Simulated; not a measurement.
# SiO2 (R32): reference runs

How does SiO2 come out in PBE? The cell is run as given and disturbed.

All numbers are computed with an electronic-structure code; they aren't measurements. Logs are shortened: lines on timing, memory, paths and dates and some standing lists are left out, and cuts for length are marked.

### Step 1. Starting point

It takes space group R32 (No. 155, trigonal). The conventional cell has a = 7.951 Å, b = 7.951 Å, c = 7.850 Å, α = 90.00°, β = 90.00°, γ = 120.00°. Si (site symmetry 2) has 4 O at 1.61 to 1.62 Å as nearest neighbours. Around O (site symmetry 2) lie 2 Si at 1.61 Å. O (site symmetry 2) is surrounded by 2 Si at 1.62 Å.

The cell comes from a database or a generator and needn't be the stable form of this composition.

### Step 2. Single point, PBE

input.yaml

```yaml
crystal:
  lattice:
    - [3.9755720963, 2.29529762, 2.6165425814]
    - [-3.9755720963, 2.29529762, 2.6165425814]
    - [0.0, -4.59059524, 2.6165425814]
  atoms:
    - { symbol: Si, position: [0.28432908, 0.5, 0.71567092] }
    - { symbol: Si, position: [0.5, 0.71567092, 0.28432908] }
    - { symbol: Si, position: [0.71567092, 0.28432908, 0.5] }
    - { symbol: O, position: [0.333518335, 0.666481665, 0.0] }
    - { symbol: O, position: [0.666481665, 0.0, 0.333518335] }
    - { symbol: O, position: [0.0, 0.333518335, 0.666481665] }
    - { symbol: O, position: [0.69051177, 0.5, 0.30948823] }
    - { symbol: O, position: [0.5, 0.30948823, 0.69051177] }
    - { symbol: O, position: [0.30948823, 0.69051177, 0.5] }
hamiltonian:
  xc: pbe
  pseudopotentials: { kind: paw }
kpoints:
  mp_grid: { grid: [5, 5, 5] }
scf:
  occupations: { method: fermi_dirac, width: 0.05 }
output:
  forces: true
  stress: true
  eigenvalues: true
```

Potentials or basis: built-in PAW.

The run is started by

```bash
> dft run input.yaml --threads 4 --pin off --max-ram 11264MiB --backend cpu --events-out ev --progress --plain --runs-dir out
```

Output:

```text
Warning: RAYON_NUM_THREADS=4 ignored (pool sized by the plan → 4); use --threads N
Engine: dft, aarch64-unknown-linux-gnu
Pseudopotentials: kind: paw
Pseudopotential: Si, paw, valence charge 4, recommended cutoff 420 eV (normal), Si.paw
Pseudopotential: O, paw, valence charge 6, recommended cutoff 420 eV (normal), O.paw
Functional definition: PBE
  parameter kappa = 0.804
  parameter beta = 0.06672455060314922
  exchange = pbe_x(kappa = kappa, mu = beta*pi^2/3)
  correlation = pbe_c(beta = beta)
Crystal: 9 atoms, lattice volume = 143.258 Å³
Basis set: ecut = 420 eV, 2799 PW (Γ), exchange–correlation on 72×72×72 points (8 copies of the dense FFT grid, shifted against one another)
Bands: 33, of which v1, the nominal top of the filled ones, is band 24 counted from 1 (23 counted from 0)
Symmetry: 6 space group operations
Space group: R32 (ITA 155), of the structure as read, at distance tolerance 5.2e-5 Å
k-points: 19 of 125 (time reversal used)
Non-local potential: Si, projectors of the file, l = 0: 2, l = 1: 2, l = 2: 2
Non-local potential: O, projectors of the file, l = 0: 2, l = 1: 2, l = 2: 1
PAW form: soft (Blöchl's): semilocal exchange-correlation on the pseudo side does not see the compensation charge
PAW one-centre angular grid: Si, 110 points (default); XC on 64 Gauss nodes
PAW one-centre angular grid: O, 110 points (default); XC on 64 Gauss nodes
Initial density: superposition of atomic densities (neutral atoms: chi_scale 0, normalization atom), corrected by the library's trained network
Initial wavefunctions: pseudopotential atomic-orbital guess
Functional: x = pbe(κ = 0.804, μ = 0.2195149727645171), c = pbe(β = 0.06672455060314922)
SCF iter   1: F=—  HF=-5322.013018 eV  |F-HF|=—  |Δ(HF+E_count)|=         —  Δρ=2.15e-3  dr2=5.33e-3  ethr=1.77e-3  ⟨swp⟩=7.1  Hψ=3453  notcnv=0  defer=20
preconditioner: auto → Resta (q_TF=auto, 2.274 Å⁻¹)  ε∞=2.7  [insulator: Δε(μ)=5.669 eV  Ē_g=16.591 eV  σ=0.050 eV  W_gap=1.00  n_scr=24 (ndim 8)  ℏωp=21.5 eV  f_vac=0.297  D(μ)=0.00/eV (n_scr^D=0)  ε∞_Penn≈2.7]
SCF iter   2: F=—  HF=-5322.013651 eV  |F-HF|=—  |Δ(HF+E_count)|=   6.33e-4  Δρ=8.45e-4  dr2=7.69e-4  ethr=1.11e-5  ⟨swp⟩=2.0  Hψ=1187  notcnv=0  defer=47
SCF iter   3: F=—  HF=-5322.014092 eV  |F-HF|=—  |Δ(HF+E_count)|=   4.41e-4  Δρ=3.37e-4  dr2=1.86e-4  ethr=1.60e-6  ⟨swp⟩=2.2  Hψ=944  notcnv=0  defer=29
automatic band count: iteration 3 solves 32 bands in place of 33: the levels show a gap, and the empty bands left out lie too high to hold charge; the band table lists the bands solved (type scf.n_extra_bands for more)
SCF iter   4: F=—  HF=-5322.014197 eV  |F-HF|=—  |Δ(HF+E_count)|=   1.05e-4  Δρ=8.08e-5  dr2=1.24e-5  ethr=3.87e-7  ⟨swp⟩=2.0  Hψ=884  notcnv=0  defer=29
SCF iter   5: F=—  HF=-5322.013865 eV  |F-HF|=—  |Δ(HF+E_count)|=   3.32e-4  Δρ=4.49e-5  dr2=2.19e-6  ethr=2.58e-8  ⟨swp⟩=2.0  Hψ=907  notcnv=0  defer=29
SCF iter   6: F=—  HF=-5322.013864 eV  |F-HF|=—  |Δ(HF+E_count)|=   7.22e-7  Δρ=1.46e-5  dr2=2.82e-7  ethr=4.56e-9  ⟨swp⟩=2.0  Hψ=967  notcnv=0  defer=29
SCF iter   7: F=-5322.013864 eV  HF=-5322.013864 eV  |F-HF|=1.63e-8  |Δ(HF+E_count)|=   1.35e-7  Δρ=2.65e-6  dr2=1.51e-8  ethr=2.08e-10  ⟨swp⟩=11.4  Hψ=2920  notcnv=0
SCF 1 converged in 7 iterations: F = -5322.013864 eV  dr2 = 1.51e-8
SCF converged after 7 iterations
Free energy (F): -5322.013864 eV
Harris-Foulkes:  -5322.013864 eV  (|F-HF|=1.63e-8)
Internal energy: -5322.013864 eV  (E = F + TS)
E sigma→0 (E₀):  -5322.013864 eV
Fermi energy:    3.262454 eV
--- Per-component energies (eV) ---
  E_band       = -307.998943
  E_kinetic    = 1208.653656
  E_local      = -3845.898633  (includes V_loc(G=0)·N_el)
  E_nonlocal   = 361.017827
  E_hartree    = 1454.914467
  E_xc         = -613.242396
  E_vxc        = -711.820573  (∫ρ·V_xc dr)
  E_paw        = -2493.767038  (= ΣΔE_a)
  E_vpaw       = -229.797014  (= ΣTr[D̂ρ^β])
  E_aug_tail   = 0.015530  (compensation charges beyond the density's cutoff)
  E_ewald      = -1393.707279
  E_smearing   = -0.000000  (= −TS)
  E_closure    = 0.000000  (closes the sum)
  Σ components = -5322.013864   (vs F -5322.013864, Δ=0.00e0)
--- Forces (eV/Å), atoms counted from 1 ---
  atom   1  Si     0.08292576     0.14363163     0.00000000
  atom   2  Si     0.08292576    -0.14363163     0.00000000
  atom   3  Si    -0.16585152     0.00000000     0.00000000
  atom   4  O     -0.31094636     0.00000000     0.00000000
  atom   5  O      0.15547318     0.26928745     0.00000000
  atom   6  O      0.15547318    -0.26928745     0.00000000
  atom   7  O      0.21049624     0.36459019     0.00000000
  atom   8  O      0.21049624    -0.36459019     0.00000000
  atom   9  O     -0.42099249     0.00000000     0.00000000
  max |Σ_I F_I| component: 5.55e-17 eV/Å
--- Stress (GPa, compression-positive) ---
        3.986476      -0.000000      -0.000000
       -0.000000       3.986476       0.000000
       -0.000000       0.000000       4.215757
  P = ⅓ Tr σ = 4.0629 GPa (40.629 kbar)
--- Band table (eV; the first three rows and the last of 19) ---
  k-point 0: bands = ["-19.0075", "-17.4490", "-17.4490", "-17.0183", "-16.8562", "-16.8562", "-7.9127", "-7.9127", "-5.2731", "-4.5764", "-4.5764", "-4.1864", "-3.3522", "-2.2376", "-2.2376", "-1.4649", "-1.4053", "-1.4053", "-1.3484", "-0.4778", "-0.4778", "-0.0132", "-0.0132", "0.3217", "6.0496", "9.6651", "9.6935", "9.8467", "9.8467", "10.6125", "10.6125", "11.3845"]
  k-point 1: bands = ["-18.9400", "-17.7362", "-17.2631", "-17.0034", "-16.9000", "-16.8126", "-8.2309", "-7.3967", "-5.2701", "-4.6896", "-4.5285", "-4.2483", "-3.3330", "-2.2895", "-2.1453", "-1.6653", "-1.4074", "-1.3915", "-1.2874", "-0.5261", "-0.4631", "-0.2496", "0.1279", "0.2445", "6.4200", "9.2979", "9.5979", "9.9927", "10.1191", "10.5724", "10.9138", "11.3837"]
  k-point 2: bands = ["-18.7941", "-18.0148", "-17.1921", "-16.9680", "-16.9077", "-16.8090", "-8.3727", "-6.8466", "-5.3348", "-4.8193", "-4.5090", "-4.3673", "-3.3069", "-2.3418", "-2.0389", "-1.9329", "-1.3581", "-1.3243", "-1.2613", "-0.6472", "-0.5039", "-0.4329", "0.0707", "0.2749", "7.3200", "8.5213", "9.2815", "10.0255", "10.6308", "10.8471", "11.3945", "11.4820"]
  k-point 18: bands = ["-18.3729", "-18.0432", "-17.8248", "-16.9698", "-16.8231", "-16.8044", "-7.3874", "-6.5688", "-5.9523", "-5.0649", "-4.5746", "-4.4041", "-3.2899", "-2.4493", "-2.0390", "-2.0021", "-1.7260", "-1.0185", "-0.8863", "-0.6320", "-0.6075", "-0.5584", "-0.3800", "-0.2435", "8.7581", "9.2597", "9.8225", "9.9818", "10.5150", "10.7173", "10.9602", "11.6151"]
```

Wall time 2.5 s (4 threads of Arm Neoverse V1, shared host); peak memory 0.41 GiB.

What came out:

```
Free energy            : -5322.0139 eV
Pressure               : 4.1 GPa
Largest force          : 0.421 eV/Å
Band gap on the k mesh : 5.71 eV, indirect (least direct gap 5.73 eV)
```

Forces in eV/Å, atoms in the order of the input:
```
Si   0.083  0.144  0.000
Si   0.083 -0.144  0.000
Si  -0.166  0.000  0.000
O   -0.311  0.000  0.000
O    0.155  0.269  0.000
O    0.155 -0.269  0.000
O    0.210  0.365  0.000
O    0.210 -0.365  0.000
O   -0.421  0.000  0.000
```

Caveat: odd divisions of the mesh miss points on the zone boundary, where band edges often lie, so the gap on the mesh can be too wide; the pressure holds a Pulay correction of +0.5 GPa for the finite cutoff. A k mesh can miss the band edges.

### Step 3. Single point, PBE (atoms moved at random, drawn with an rms of 0.05 Å)

input.yaml

```yaml
crystal:
  lattice:
    - [3.9755720963, 2.29529762, 2.6165425814]
    - [-3.9755720963, 2.29529762, 2.6165425814]
    - [0.0, -4.59059524, 2.6165425814]
  atoms:
    - { symbol: Si, position: [0.298089, 0.511038, 0.717163] }
    - { symbol: Si, position: [0.501995, 0.722796, 0.281917] }
    - { symbol: Si, position: [0.724998, 0.28199, 0.505981] }
    - { symbol: O, position: [0.328828, 0.664412, -0.002288] }
    - { symbol: O, position: [0.656885, -0.005824, 0.317369] }
    - { symbol: O, position: [0.003164, 0.336777, 0.662263] }
    - { symbol: O, position: [0.693337, 0.497398, 0.319004] }
    - { symbol: O, position: [0.49368, 0.311136, 0.692762] }
    - { symbol: O, position: [0.316521, 0.691243, 0.504829] }
hamiltonian:
  xc: pbe
  pseudopotentials: { kind: paw }
kpoints:
  mp_grid: { grid: [5, 5, 5] }
scf:
  occupations: { method: fermi_dirac, width: 0.05 }
output:
  forces: true
  stress: true
  eigenvalues: true
  write_density: true
  write_potential: true
  elf: true
  volumetric_format: npy
```

Potentials or basis: built-in PAW.

The run is started by

```bash
> dft run input.yaml --threads 4 --pin off --max-ram 11264MiB --backend cpu --events-out ev --progress --plain --runs-dir out
```

It took 12 s on 4 threads of Arm Neoverse V1, shared host; peak memory 0.54 GiB.

The run converged. Its results:

```
Free energy            : -5321.4995 eV
Pressure               : 5.8 GPa
Largest force          : 4.349 eV/Å
Band gap on the k mesh : 5.64 eV, indirect (least direct gap 5.70 eV)
```

Forces in eV/Å, atoms in the order of the input:
```
Si  -0.452 -1.590 -2.324
Si   2.220 -2.256 -2.523
Si  -1.516 -0.476 -1.926
O   -0.522 -0.933  1.390
O   -1.391  1.527  3.828
O    1.269 -0.038  1.560
O   -1.262  1.126 -0.152
O    2.872  0.662  0.095
O   -1.218  1.978  0.053
```

Stress tensor (GPa, compression positive):
```
 4.21 -2.70 -0.33
-2.70  6.56  0.71
-0.33  0.71  6.57
```

Levels at points of the mesh, in eV from the valence-band top:
| k point | band 20 | band 21 | band 22 | band 23 | band 24 | band 25 | band 26 | band 27 | band 28 | band 29 |
| --- | --- | --- | --- | --- | --- | --- | --- | --- | --- | --- |
| (0.00, 0.00, 0.00) | -0.82 | -0.61 | -0.43 | -0.26 | -0.06 | 5.64 | 9.01 | 9.26 | 9.51 | 9.60 |

Caveat: odd divisions of the mesh miss points on the zone boundary, where band edges often lie, so the gap on the mesh can be too wide; the pressure holds a Pulay correction of +0.5 GPa for the finite cutoff. A k mesh can miss the band edges.
